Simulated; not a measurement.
**Notes on Lu2CdS4**

```yaml
crystal:
  lattice:
    - [0.00000, 5.49760, 5.49760]
    - [5.49760, 0.00000, 5.49760]
    - [5.49760, 5.49760, 0.00000]
  atoms:
    - { symbol: S, position: [0.37800, 0.37800, 0.37800] }
    - { symbol: S, position: [0.38400, 0.87200, 0.87200] }
    - { symbol: S, position: [0.37800, 0.37800, 0.86600] }
    - { symbol: S, position: [0.87200, 0.38400, 0.87200] }
    - { symbol: S, position: [0.86600, 0.37800, 0.37800] }
    - { symbol: S, position: [0.87200, 0.87200, 0.87200] }
    - { symbol: S, position: [0.37800, 0.86600, 0.37800] }
    - { symbol: S, position: [0.87200, 0.87200, 0.38400] }
    - { symbol: Lu, position: [0.62500, 0.62500, 0.62500] }
    - { symbol: Lu, position: [0.12500, 0.62500, 0.62500] }
    - { symbol: Lu, position: [0.62500, 0.62500, 0.12500] }
    - { symbol: Lu, position: [0.62500, 0.12500, 0.62500] }
    - { symbol: Cd, position: [0.00000, 0.00000, 0.00000] }
    - { symbol: Cd, position: [0.25000, 0.25000, 0.25000] }
```

The numbers come from plane-wave PAW DFT: PBE, no spin polarisation, 420 eV, 4×4×4 Γ-centred k points, fermi-dirac occupations (width 0.0235 eV). Nothing was relaxed.

Q: What is the character of the valence top and the conduction bottom?

A: Within 0.7 eV of the edges, the states project mainly on S p (89 %) below the gap and on Lu d (60 %) and Cd s (23 %) above it.

Q: Give the Bader charges.

A: Bader charges in e: Lu +1.93, Cd +0.92, S -1.19. In the mean Lu gives up most and S takes most.

Q: Where is the largest force?

A: The largest is on S1 (and as large on other atoms): 1.43 eV/Å, components (0.83, 0.83, 0.83). It makes 180° with the line to a nearest neighbour, Cd14 at 2.44 Å, pointing away from it.

Q: What does the stress say?

A: The pressure is 1.6 GPa (compression positive), so with the atoms held at these fractions the cell would first expand; the forces are large, so a full relaxation may end otherwise.

Q: Metal or insulator? Give the gap.

A: The gap is 1.03 eV, direct at the points sampled.

Q: What is the formation energy?

A: -1.61 eV an atom against the elements' usual phases (free molecules for gases, crystals otherwise, with no correction for O₂ or N₂), so it is bound against them; other compounds may still compete. Relaxing would lower it.

Q: What do density and ELF say about some of the short contacts?

A: S–Cd at 2.44 Å: least valence density 0.48 e/Å³ and ELF 0.30 there. S–Lu at 2.72 Å: least valence density 0.31 e/Å³ and ELF 0.21 there. These are pseudo-fields; inside the PAW spheres they differ from the all-electron ones.

Origin: a database entry at a rescaled volume.

Timing: the run behind this (14 atoms in its input) took 2.3 min on one thread (processor not recorded). The program was a development build.
